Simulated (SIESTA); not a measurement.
The system is NiI2.

```
I Ni
1.0
     1.94600    1.12352    6.54467
    -1.94600    1.12352    6.54467
     0.00000   -2.24705    6.54467
I Ni
2 1
Direct
  0.75000 0.75000 0.75000
  0.25000 0.25000 0.25000
  0.00000 0.00000 0.00000
```

Base run:

```yaml
Program: SIESTA 5.4.2
Functional: BLYP
Potentials_or_basis: PseudoDojo 0.4 standard (PBE files)
Basis: DZP (energy shift 0.003 Ry; two zetas on semicore shells)
Grid_cutoff: 800 Ry
Energy_shift: 0.003 Ry
k_mesh: 8 × 8 × 8
Occupations: fermi-dirac, width 0.05 eV
Spin: collinear spin, ferromagnetic start
Starting_moments: "[0.0, 0.0, 1.0] μB"
```

Its results: band gap on the k mesh none (metal or under the smearing width); pressure 3.6 GPa; net moment 1.96 μB per cell; site moments I +0.36; Ni +1.24 μB; largest force 0.508 eV/Å.

The run is repeated on the same cell with these changes: functional from BLYP to vdW-DF-cx. What comes out?

Band gap on the k mesh none (metal or under the smearing width); pressure -2.4 GPa; net moment 1.92 μB per cell; site moments I +0.35; Ni +1.23 μB; largest force 0.788 eV/Å.

Caveats: short orbitals over semicore shells can move pressures by several GPa; the potentials were made for another functional, which shifts forces and pressure; spin-orbit coupling is left out, which moves the levels of the heavy elements; the basis of atomic orbitals isn't converged, which shifts pressures, moduli and gaps; semilocal functionals often make such compounds metallic where correlation or magnetic order opens a gap, which also shifts bond lengths.

Wall times with 3 atoms in the input: BLYP band structure, 4 min; vdW-DF-cx band structure, 7.3 min. They ran on one thread of Arm Neoverse V2. Launch command: `siesta < NiI2.fdf > NiI2.out 2>&1`. Each time covers all that its run computed. The hosts were shared with other jobs, which can slow a run.
